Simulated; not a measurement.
TiTeSe:

```xyz
3
Lattice="3.6851 0.0000 0.0000 -1.8426 3.1914 0.0000 0.0000 0.0000 6.6348" Properties=species:S:1:pos:R:3 pbc="T T T"
Te    1.8426    1.0638    1.6698
Se    0.0000    2.1276    5.1062
Ti    0.0000    0.0000    6.4935
```

The cell comes from a database or a generator and needn't be the stable form of this composition.

Program: an electronic-structure code. Alike in all runs: task band structure; potentials or basis all-electron LAPW, scalar-relativistic; no spin polarisation; cell as given; k mesh 8 × 8 × 4; smearing fermi-dirac 0.05 eV; basis error allowed 0.002 eV/atom.

Q: Order these runs on this cell by their pressure, lowest first.
A. level LDA; cutoff (eV) 248
B. level PBEsol; cutoff (eV) 248
C. level r2SCAN; cutoff (eV) 249

A: A (-4.6 GPa), B (-2.7 GPa), C (-0.1 GPa).

Caveats: this functional lacks dispersion, which binds the layers, so the pressure and a relaxed spacing across them are unreliable (some runs).

Wall times with 3 atoms in the input: LDA band structure, 24 s; PBEsol band structure, 25 s; r2SCAN band structure, 33 s. They ran on 2 threads of Arm Neoverse V2. This isn't a like-for-like benchmark. The hosts were shared with other jobs. The program was a development build.
